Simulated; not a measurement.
# CsCdBr3: the cost of one run

Computed, not measured: unnamed code, DFT, PBE, no spin polarisation, plane waves, PAW.

### 1 The structure

It takes space group P6_3mc (No. 186, hexagonal). The conventional cell has a = 7.813 Å, b = 7.813 Å, c = 6.816 Å, α = 90.00°, β = 90.00°, γ = 120.00°. Cs (site symmetry 3m) has 12 Br at 3.91 to 4.10 Å as nearest neighbours. Cd (site symmetry 3m) has 6 Br at 2.80 to 2.83 Å as nearest neighbours. Br (site symmetry m) is surrounded by 2 Cd at 2.80 to 2.83 Å and 4 Cs at 3.91 to 4.10 Å.

Structure file:

```
CELL_PARAMETERS angstrom
3.90651 6.76627 0.00000
-3.90651 6.76627 0.00000
0.00000 0.00000 6.81608
ATOMIC_POSITIONS crystal
Cs 0.33330 0.33340 0.63360
Cs 0.66660 0.66670 0.13360
Cd 0.00000 0.00000 0.37840
Cd 0.00000 0.00000 0.87840
Br 0.33195 0.83403 0.63210
Br 0.16597 0.16598 0.13210
Br 0.83403 0.33195 0.63210
Br 0.66805 0.16597 0.13210
Br 0.83403 0.83403 0.63210
Br 0.16598 0.66805 0.13210
```

It starts from an earlier solution of the starting cell (checkpoint.read).

### 2 The walk to rest

The input, input.yaml:

```yaml
crystal:
  lattice:
    - [3.90651, 6.766273, 0.0]
    - [-3.90651, 6.766273, 0.0]
    - [0.0, 0.0, 6.816084]
  atoms:
    - { symbol: Cs, position: [0.3333, 0.3334, 0.6336] }
    - { symbol: Cs, position: [0.6666, 0.6667, 0.1336] }
    - { symbol: Cd, position: [0.0, 0.0, 0.3784] }
    - { symbol: Cd, position: [0.0, 0.0, 0.8784] }
    - { symbol: Br, position: [0.33195, 0.83402, 0.6321] }
    - { symbol: Br, position: [0.16598, 0.16597, 0.1321] }
    - { symbol: Br, position: [0.83403, 0.33195, 0.6321] }
    - { symbol: Br, position: [0.66805, 0.16598, 0.1321] }
    - { symbol: Br, position: [0.83402, 0.83403, 0.6321] }
    - { symbol: Br, position: [0.16597, 0.66805, 0.1321] }
  symmetry: { tolerance: 0.0003 }
kpoints:
  mp_grid: { grid: [6, 6, 4], shift: [0, 0, 0] }
magnetization:
  spin_polarized: false
scf:
  occupations: { method: fermi_dirac, width: 0.0891 }
  lower_state_search: "off"
hamiltonian:
  pseudopotentials: { kind: paw }
  xc: pbe
basis:
  ecutwfc: 420
  fft_grid_basis: typed
relax:
  max_steps: 40
  cell: { p_target: 0.0 }
  f_tol: 0.03
output:
  forces: true
  stress: true
  eigenvalues: true
  bader: true
  populations: true
  elf: true
  write_potential: true
  volumetric_format: npy
  dos:
    e_range: [-12, 8]
    de: 0.05
    projected: { site_lists: { Br: [Br], Cd: [Cd], Cs: [Cs] } }
checkpoint:
  read: saved_state
```

Launch:

```
> dft run input.yaml --threads 2 --pin off --max-ram 2560MiB --backend cpu --events-out ev --progress --plain --runs-dir out
```

Q: Estimate wall time and peak memory on 2 threads of AMD EPYC 7R43 (Zen 3), shared host.

About 2.2 min, with a peak of 0.86 GiB.
